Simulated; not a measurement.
# Calculated gradients around a point defect for CaF2 with an F vacancy

Defect: an F vacancy, cell charge +1, 23 atoms; a supercell of CaF2 (fluorite type, Fm-3m) built from a refined structure from the COD, with the ions relaxed around the defect (PBE).

```cif
data_Ca8F15
_symmetry_space_group_name_H-M 'F-43m'
_symmetry_Int_Tables_number 216
_cell_length_a 10.9240
_cell_length_b 10.9240
_cell_length_c 10.9240
_cell_angle_alpha 90.000
_cell_angle_beta 90.000
_cell_angle_gamma 90.000
loop_
_atom_site_label
_atom_site_type_symbol
_atom_site_symmetry_multiplicity
_atom_site_Wyckoff_symbol
_atom_site_fract_x
_atom_site_fract_y
_atom_site_fract_z
Ca1 Ca 16 e 0.3696 0.1304 0.3696
Ca4 Ca 16 e 0.8731 0.8731 0.6269
F9 F 24 g 0.7500 0.0004 0.7500
F15 F 4 b 0.0000 0.5000 0.0000
F16 F 4 d 0.7500 0.7500 0.7500
F17 F 24 f 0.0000 0.7687 0.0000
F23 F 4 c 0.2500 0.2500 0.2500
```

One atom of each set is listed; the run and its k-mesh use a cell of 23 atoms with edges of 7.72, 7.72, 7.72 Å.

The vacancy sits at fractional position (0.5000, 0.0000, 0.5000).

All values are calculated (DFT, PBE, plane waves and PAW, scalar-relativistic, 420 eV cutoff, Γ-centred 3×3×3 k-points, Fermi–Dirac smearing 0.01 eV, cell charge +1), not measured.

Conventions: |V_zz| ≥ |V_yy| ≥ |V_xx|, η = (V_xx − V_yy)/V_zz, C_Q = eQV_zz/h.

Moments used: Q(43Ca) = -40.80 mb. A dash for C_Q marks nuclei without such a moment.

Problem. What gradients do the nuclei at and around the defect feel?

Solution. The run is not spin-polarised.

```json
{"site": "Ca1", "atoms alike": "4", "distance (Å)": "2.47", "V_zz (10²¹ V/m²)": "2.55", "η": "0.00", "C_Q (MHz)": "-2.51"}
{"site": "F17", "atoms alike": "6", "distance (Å)": "2.53", "V_zz (10²¹ V/m²)": "1.93", "η": "0.24", "C_Q (MHz)": "–"}
{"site": "F9", "atoms alike": "6", "distance (Å)": "3.86", "V_zz (10²¹ V/m²)": "-0.91", "η": "0.22", "C_Q (MHz)": "–"}
{"site": "Ca4", "atoms alike": "4", "distance (Å)": "4.52", "V_zz (10²¹ V/m²)": "-0.39", "η": "0.00", "C_Q (MHz)": "0.385"}
{"site": "F16", "atoms alike": "1", "distance (Å)": "4.73", "V_zz (10²¹ V/m²)": "0.00", "η": "–", "C_Q (MHz)": "–"}
{"site": "F23", "atoms alike": "1", "distance (Å)": "4.73", "V_zz (10²¹ V/m²)": "0.00", "η": "–", "C_Q (MHz)": "–"}
{"site": "F15", "atoms alike": "1", "distance (Å)": "5.46", "V_zz (10²¹ V/m²)": "0.00", "η": "–", "C_Q (MHz)": "–"}
```

In the pure host every site is cubic and has no gradient, so all of these come from the defect and its images.

The defect repeats with the cell of 23 atoms, so it feels its images. F9, Ca4, F16, F23 and F15 lie about as near to a second image as to the first, so V_zz and η there (zeros too) aren't those beside a lone defect. A uniform background compensates the cell's charge.

Cost: the run behind this (23 atoms in its input) took 89 s on one thread of Arm Neoverse V1. The command was `dft run input.yaml --threads 1 --pin off --max-ram 2560MiB --backend cpu --events-out ev --progress --plain --runs-dir out`. The machine was shared with other jobs. The program was a development build.
